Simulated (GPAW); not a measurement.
## CaHg2 in GPAW: convergence with density grid spacing (A)

Input of the first run (density grid spacing (A) 0.24); the others differ in this setting and in those tied to it:

run.py

```python
from ase.dft.bandgap import bandgap
from ase.io import read, write
from ase.units import GPa
from gpaw import GPAW, PW

atoms = read('CaHg2.xyz')

calc = GPAW(mode=PW(600),
            h=0.24,
            xc='LDA',
            kpts={'size': (4, 4, 5), 'gamma': True},
            occupations={'name': 'fermi-dirac', 'width': 0.05},
            nbands=29,
            convergence={'density': 1e-05, 'energy': 1e-05},
            maxiter=100,
            txt='gpaw.txt')
atoms.calc = calc
energy = atoms.get_potential_energy()
forces = atoms.get_forces()
stress = atoms.get_stress()
calc.write('gs.gpw')
write('result.traj', atoms)
print(f'Energy: {energy:.6f} eV')
print('Forces (eV/A):')
print(forces.round(4))
print('Stress (GPa):', (stress / GPa).round(3))
print('Fermi level:', round(calc.get_fermi_level(), 4), 'eV')
print(f'Gap: {bandgap(calc)[0]:.4f} eV, direct: {bandgap(calc, direct=True)[0]:.4f} eV')
```

The input CaHg2.xyz:

```xyz
3
Lattice="4.9500480312 0.0000000000 0.0000000000 -2.4750240156 4.2868673450 0.0000000000 0.0000000000 0.0000000000 3.5817981700" Properties=species:S:1:pos:R:3 pbc="T T T"
Hg     2.4750240158      1.4289557815      1.7908990850
Hg    -0.0000000002      2.8579115635      1.7908990850
Ca     0.0000000000      0.0000000000      0.0000000000
```

Potentials or basis: the program's PAW data sets (release 1.2.1) made for this functional, pw.

The run is started by

```console
$ OMP_NUM_THREADS=1 python run.py
```

The cell comes from a database or a generator and needn't be the stable form of this composition.

Hardware: 1 thread of Arm Neoverse V2, on a shared host.

```csv
density grid spacing (A),"energy less the tightest run, at zero smearing (meV/atom)",SCF cycles,CPU time (s),peak memory (GiB)
0.24,-0.18,10,10,0.16
0.2,0.00,10,11,0.16
0.17,0.00,10,17,0.18
0.15,0.00,10,22,0.2
0.13,0.00,10,28,0.24
0.11,0.00,10,46,0.32
0.09,0.00,10,70,0.43
```

Against the tightest run, the energy stays within 1 meV/atom from 0.24 on. The tightest run that finished is the yardstick and may itself not be fully converged.

Caveat, for the tightest run too: the k mesh is coarse (spacing up to 0.37 Å⁻¹), so the values aren't converged. Spin-orbit coupling is left out, which matters for the levels of Hg.
